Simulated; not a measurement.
## Settings compared: GaAs

input.yaml:

```yaml
crystal:
  lattice:
    - [0.0, 2.799258, 2.799258]
    - [2.799258, 0.0, 2.799258]
    - [2.799258, 2.799258, 0.0]
  atoms:
    - { symbol: Ga, position: [0.0, 0.0, 0.0] }
    - { symbol: As, position: [0.25, 0.25, 0.25] }
  symmetry: { tolerance: 0.0003 }
kpoints:
  mp_grid: { grid: [6, 6, 6], shift: [0, 0, 0] }
magnetization:
  spin_polarized: false
scf:
  occupations: { method: fermi_dirac }
hamiltonian:
  pseudopotentials: { kind: paw }
  xc: pbe
basis:
  ecutwfc: 420
output:
  forces: true
  stress: true
  eigenvalues: true
  write_density: true
  write_potential: true
  elf: true
  volumetric_format: npy
```

The command:

```bash
dft run input.yaml --threads 1 --pin off --max-ram 2560MiB --backend cpu --events-out ev --progress --plain --runs-dir out
```

Origin of the cell: a database entry, scaled a little.

The smearing width isn't typed, so it takes its default of 0.1 eV.

Output of this run (shortened):

```
Pseudopotentials: kind: paw
Pseudopotential: Ga, paw, valence charge 13, recommended cutoff 420 eV (normal), Ga.paw
Pseudopotential: As, paw, valence charge 15, recommended cutoff 420 eV (normal), As.paw
Functional definition: PBE
  exchange = pbe_x(kappa = kappa, mu = beta*pi^2/3)
  correlation = pbe_c(beta = beta)
Crystal: 2 atoms, lattice volume = 43.869 Å³
Basis set: ecut = 420 eV, 869 PW (Γ), exchange–correlation on 54×54×54 points (8 copies of the dense FFT grid, shifted against one another)
Bands: 18, of which v1, the nominal top of the filled ones, is band 14 counted from 1 (13 counted from 0)
Symmetry: 24 space group operations
Space group: F-43m (ITA 216), of the structure as read, at distance tolerance 1.1e-3 Å
k-points: 16 of 216 (time reversal used)
[… 4 lines left out …]
Initial density: superposition of atomic densities (neutral atoms: chi_scale 0, normalization atom), corrected by the library's trained network
Functional: x = pbe(κ = 0.804, μ = 0.219515), c = pbe(β = 0.066725)
SCF iter   1: F=—  HF=-8639.778833 eV  Δρ=1.43e-3  dr2=1.34e-3
SCF iter   2: F=—  HF=-8639.777953 eV  Δρ=7.69e-4  dr2=2.27e-4
SCF iter   3: F=—  HF=-8639.777858 eV  Δρ=2.13e-4  dr2=2.44e-5
SCF iter   4: F=—  HF=-8639.777883 eV  Δρ=8.30e-5  dr2=2.66e-6
SCF iter   5: F=—  HF=-8639.777887 eV  Δρ=1.84e-5  dr2=1.28e-7
SCF iter   6: F=-8639.777888 eV  HF=-8639.777888 eV  Δρ=5.83e-6  dr2=9.64e-9
SCF 1 converged in 6 iterations: F = -8639.777888 eV  dr2 = 9.64e-9
SCF converged after 6 iterations
Free energy (F): -8639.777888 eV
Harris-Foulkes:  -8639.777888 eV  (|F-HF|=2.58e-8)
Internal energy: -8639.777422 eV  (E = F + TS)
E sigma→0 (E₀):  -8639.777655 eV
Entropy (-TS):   -0.000466 eV (-0.233 meV/atom)
Fermi energy:    9.020868 eV
--- Per-component energies (eV) ---
  E_band       = -302.033526
  E_kinetic    = 220.388107
  E_local      = -3872.731020  (includes V_loc(G=0)·N_el)
  E_nonlocal   = -245.751901
  E_hartree    = 1956.795244
  E_xc         = -148.922023
  E_vxc        = -138.111344  (∫ρ·V_xc dr)
  E_paw        = -3824.226858  (= ΣΔE_a)
  E_vpaw       = -179.416876  (= ΣTr[D̂ρ^β])
  E_aug_tail   = -0.000100  (compensation charges beyond the density's cutoff)
  E_ewald      = -2725.328870
  E_smearing   = -0.000466  (= −TS)
  Σ components = -8639.777888   (vs F -8639.777888, Δ=0.00e0)
--- Forces (eV/Å), atoms counted from 1 ---
  atom   1  Ga     0.000000     0.000000    -0.000000
  atom   2  As    -0.000000     0.000000    -0.000000
  max |Σ_I F_I| component: 2.17e-16 eV/Å
--- Stress (GPa, compression-positive) ---
        5.669023       0.000000      -0.000000
        0.000000       5.669023       0.000000
        0.000000       0.000000       5.669023
  P = ⅓ Tr σ = 5.6690 GPa (56.690 kbar)
```

The same input was run again with these changes:

1. `scf.occupations.width` default → 0.05; `hamiltonian.dispersion` default → d4
2. `scf.occupations.method` fermi_dirac → tetrahedron_uncorrected; `scf.eigensolver.kind` default → davidson
3. `kpoints.mp_grid.grid` [6, 6, 6] → [5, 5, 5]; `kpoints.mp_grid.shift` [0, 0, 0] → [0.5, 0.5, 0.5]
4. `scf.convergence.dr2_threshold` default → -1.0e-06; `scf.max_iter` default → 80

```tsv
run	end	SCF iterations	P (GPa)	max force component (eV/Å)	moment (μB)	ΔE(σ→0) (meV/atom)
base	converged	6	5.67	0.000	–	0
1	converged	6	2.50	0.000	–	–
2	converged	6	5.66	0.000	–	-0.07
3	converged	6	5.68	0.002	–	-12.01
4	input refused	0	–	–	–	–
```

Energies are compared only where functional, datasets, charge and starting cell are the same.

Not properties of the system: run 3 (too coarse or loose: `kpoints.mp_grid.grid` = [5, 5, 5]).

Run 3: the k mesh keeps only part of the crystal's symmetry.

The base run ran for 1.9 s on 1 thread of Arm Neoverse V1 (shared host), peak memory 0.3 GiB, from the program's own first density.
